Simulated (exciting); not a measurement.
**HfRu: energy against volume and a worked fit**

The structure is cubic, space group Pm-3m (No. 221). The conventional cell has a = 3.233 Å, b = 3.233 Å, c = 3.233 Å, α = 90.00°, β = 90.00°, γ = 90.00°. Hf (site symmetry m-3m) has 8 Ru at 2.80 Å as nearest neighbours. Around Ru (site symmetry m-3m) lie 8 Hf at 2.80 Å.

The cell was scaled at fixed shape and fractions and run with exciting, all-electron LAPW+lo, shipped species files, valence relativity iora*; PBEsol, k mesh 8 × 8 × 8 on the cell of 2 atoms, fermi-dirac occupations of 0.05 eV, no spin polarisation, no spin-orbit coupling. Energies are those that the program minimises, any entropy of the smearing included. For a metal such a mesh isn't converged to the digits shown.

```csv
V (Å³/atom),energy over the lowest row (meV/atom)
15.8824,18.29
16.2203,?
16.5582,0.00
16.8961,5.28
17.2340,18.82
17.5720,39.50
17.9099,67.34
```

Task: Fit the third-order Birch-Murnaghan form, give V0, B0 and B′, and predict the energy left open.

Result: With y = (V0/V)^(2/3), E = E0 + (9 V0 B0/16) [(y - 1)³ B′ + (y - 1)² (6 - 4y)]. Least squares through the rows shown give V0 = 16.5307 Å³/atom, E0 = 0.03 meV, B0 = 214.9 GPa (1 eV/Å³ = 160.218 GPa) and B′ = 4.14, with a largest miss of 0.14 meV, so B0 and B′ are loose. At V = 16.2203 the form with these constants gives 4.07 meV; the run gave 4.18 meV an atom.
